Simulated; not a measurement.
## CaF2 with a Ca vacancy: field gradients at two levels of theory

Cell: a supercell of CaF2 (space group Pnma) built from a computed structure from the Materials Project (it need not be an observed phase), with the ions relaxed around the defect (PBE).

Space group Cm (No. 8); a = 18.3346, b = 7.1272, c = 11.8582 Å, β = 130.30°.

| site | Wyckoff | site symmetry | x | y | z |
| --- | --- | --- | --- | --- | --- |
| Ca1 | 2a | m | 0.3209 | 0.5000 | 0.0719 |
| Ca2 | 2a | m | 0.3172 | 0.5000 | 0.5654 |
| Ca3 | 2a | m | 0.3180 | 0.0000 | 0.0684 |
| Ca4 | 4b | 1 | 0.4296 | 0.2475 | 0.4345 |
| Ca5 | 4b | 1 | 0.9284 | 0.2533 | 0.9234 |
| Ca8 | 2a | m | 0.6870 | 0.5000 | 0.6708 |
| Ca9 | 2a | m | 0.6752 | 0.0000 | 0.1725 |
| Ca10 | 2a | m | 0.6861 | 0.0000 | 0.6848 |
| Ca11 | 2a | m | 0.1834 | 0.0000 | 0.1971 |
| Ca12 | 4b | 1 | 0.5698 | 0.2509 | 0.3198 |
| Ca13 | 4b | 1 | 0.5689 | 0.7502 | 0.8184 |
| F16 | 2a | m | 0.4573 | 0.5000 | 0.3222 |
| F17 | 2a | m | 0.9685 | 0.5000 | 0.8413 |
| F18 | 2a | m | 0.4579 | 0.0000 | 0.3204 |
| F19 | 2a | m | 0.4545 | 0.5000 | 0.8228 |
| F20 | 4b | 1 | 0.7839 | 0.2239 | 0.6858 |
| F21 | 4b | 1 | 0.2947 | 0.2531 | 0.1763 |
| F24 | 2a | m | 0.5534 | 0.5000 | 0.6656 |
| F25 | 2a | m | 0.5377 | 0.0000 | 0.1484 |
| F26 | 2a | m | 0.0456 | 0.5000 | 0.6599 |
| F27 | 2a | m | 0.5420 | 0.5000 | 0.1588 |
| F28 | 4b | 1 | 0.6998 | 0.2320 | 0.3282 |
| F29 | 4b | 1 | 0.7098 | 0.7532 | 0.8484 |
| F32 | 4b | 1 | 0.5868 | 0.2486 | 0.5337 |
| F33 | 4b | 1 | 0.0881 | 0.2405 | 0.0340 |
| F36 | 2a | m | 0.6573 | 0.5000 | 0.4559 |
| F37 | 2a | m | 0.1625 | 0.5000 | 0.9663 |
| F38 | 2a | m | 0.6577 | 0.0000 | 0.4590 |
| F39 | 2a | m | 0.6631 | 0.5000 | 0.9698 |
| F40 | 4b | 1 | 0.4128 | 0.2468 | 0.1091 |
| F41 | 4b | 1 | 0.9173 | 0.2319 | 0.6118 |
| F44 | 2a | m | 0.8372 | 0.5000 | 0.8908 |
| F45 | 2a | m | 0.3355 | 0.5000 | 0.3836 |
| F46 | 2a | m | 0.8436 | 0.0000 | 0.9058 |
| F47 | 2a | m | 0.8393 | 0.5000 | 0.3829 |

One atom of each set is listed; the run and its k-mesh use a cell of 47 atoms with edges of 9.84, 9.84, 9.84 Å.

First run. Computed with an electronic-structure code: DFT, PBE, plane waves and PAW, scalar-relativistic, 420 eV cutoff, Γ-centred 3×3×3 k-points, Fermi–Dirac smearing 0.01 eV, cell charge -2.

| site | V_zz (10²¹ V/m²) | η |
| --- | --- | --- |
| Ca2 | -2.44 | 0.59 |
| Ca4 | -1.76 | 0.60 |
| Ca11 | -2.84 | 0.84 |
| F17 | -4.42 | 0.02 |
| F19 | -1.56 | 0.44 |
| F20 | -2.31 | 0.78 |
| F21 | -1.34 | 0.16 |
| F24 | -1.44 | 0.12 |
| F28 | -1.90 | 0.52 |
| F29 | -1.55 | 0.26 |
| F36 | -1.83 | 0.43 |
| F38 | 1.39 | 0.21 |
| F41 | -3.05 | 0.49 |
| F47 | -3.12 | 0.52 |

Second run. The same atoms and settings, except that the functional is r2SCAN and the cutoff is 500 eV.

(1) What does the second run give?

## Answers

(1) 

```json
{"site": "Ca2", "V_zz": "-2.51", "η": "0.62", "change of V_zz": "-0.07"}
{"site": "Ca4", "V_zz": "-1.85", "η": "0.59", "change of V_zz": "-0.09"}
{"site": "Ca11", "V_zz": "-2.95", "η": "0.84", "change of V_zz": "-0.11"}
{"site": "F17", "V_zz": "-4.28", "η": "0.00", "change of V_zz": "+0.14"}
{"site": "F19", "V_zz": "-1.61", "η": "0.36", "change of V_zz": "-0.05"}
{"site": "F20", "V_zz": "-2.28", "η": "0.83", "change of V_zz": "+0.03"}
{"site": "F21", "V_zz": "-1.34", "η": "0.19", "change of V_zz": "0.00"}
{"site": "F24", "V_zz": "-1.47", "η": "0.15", "change of V_zz": "-0.03"}
{"site": "F28", "V_zz": "-1.82", "η": "0.58", "change of V_zz": "+0.08"}
{"site": "F29", "V_zz": "-1.65", "η": "0.21", "change of V_zz": "-0.10"}
{"site": "F36", "V_zz": "-1.63", "η": "0.44", "change of V_zz": "+0.20"}
{"site": "F38", "V_zz": "1.34", "η": "0.15", "change of V_zz": "-0.05"}
{"site": "F41", "V_zz": "-2.85", "η": "0.51", "change of V_zz": "+0.20"}
{"site": "F47", "V_zz": "-2.91", "η": "0.52", "change of V_zz": "+0.21"}
```

The largest change of V_zz is on F47, from -3.12 to -2.91. In per cent, |V_zz| changes by +3 to +5 on Ca, -11 to +6 on F (all sites that start above 0.5). The table leaves out 21 of the 35 sites, with |V_zz| up to 2.67; their tensors move by 0.10 at most along any direction. The statements above cover all sites.

The defect repeats with the cell of 47 atoms, so it feels its images: sites between two images don't show the values beside a lone defect, and zeros or small values of η there can come from the images' arrangement. Ca and F carry a gradient in the pure host already, so the values there aren't the defect's effect alone. A uniform background compensates the cell's charge.

Cost: of two timed runs behind this (inputs of 47 atoms), the shorter took 2.8 min of wall time and the longer 4.6 min, on 4 threads of Arm Neoverse V1. Launch command: `dft run input.yaml --threads 4 --pin off --max-ram 8192MiB --backend cpu --events-out ev --progress --plain --runs-dir out`. The machines were shared, so the times are rough. The program was a development build.
